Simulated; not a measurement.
Runs of the program on BaCo2As2. The structure is tetragonal, space group I4/mmm (No. 139). Conventional cell: a = 4.002 Å, b = 4.002 Å, c = 12.391 Å, α = 90.00°, β = 90.00°, γ = 90.00°. Around Ba (site symmetry 4/mmm) lie 8 As at 3.43 Å and 8 Co at 3.69 Å. As (site symmetry 4mm) has 4 Co at 2.31 Å as nearest neighbours. Co (site symmetry -4m2) has 4 As at 2.31 Å as nearest neighbours. The cell is a database's computed one.

```tsv
task	level	cell	smearing	points for each segment of the path	gap on the mesh (eV)	pressure (GPa)	moment (μB)	relaxed volume (Å³/atom)	largest force (eV/Å)
band structure	BLYP	as given	fermi-dirac 0.05 eV	14	none	6.5	1.09	-	(b)
single point	PBE	as given	gaussian 0.012 eV	-	none	(c)	1.08	-	0.56
relaxation of cell and atoms	revPBE	relaxed	fermi-dirac 0.05 eV	-	none	0.0	(a)	20.30	-
relaxation of cell and atoms	BLYP	relaxed	fermi-dirac 0.05 eV	-	-	0.0	1.11	21.20	-
```

Alike in all rows: potentials or basis built-in PAW; spin collinear, ferromagnetic start; k mesh 9 × 9 × 9; cutoff (eV) 420.

Task: Fill in the values left out.

Result: (a) 1.07; (b) 0.81; (c) 1.2.

Caveats: the PAW data sets come from PBE, with cores solved anew for the run's functional, which leaves a small shift of forces and pressure (some runs); the plane-wave basis is chosen anew once the cell has moved, so the energies of steps on either side of that aren't comparable (some runs); spin-orbit coupling is left out, which moves the levels of the heavy elements (some runs).

A k mesh can miss the band edges, and the runs leave out spin-orbit coupling on As, Ba.

A gap of «none» marks a metal or a gap under the smearing width.

Wall times with 5 atoms in the input: PBE single point, 15 s; BLYP band structure, 23 s; revPBE cell relaxation, 66 s; BLYP cell relaxation, 68 s. They ran on 2 threads of AMD EPYC 9R45 (Zen 5). Launch command: `dft run input.yaml --threads 2 --pin off --max-ram 5632MiB --backend cpu --events-out ev --progress --plain --runs-dir out`. Each time covers all that its run computed. The hosts were shared with other jobs. The program was a development build.
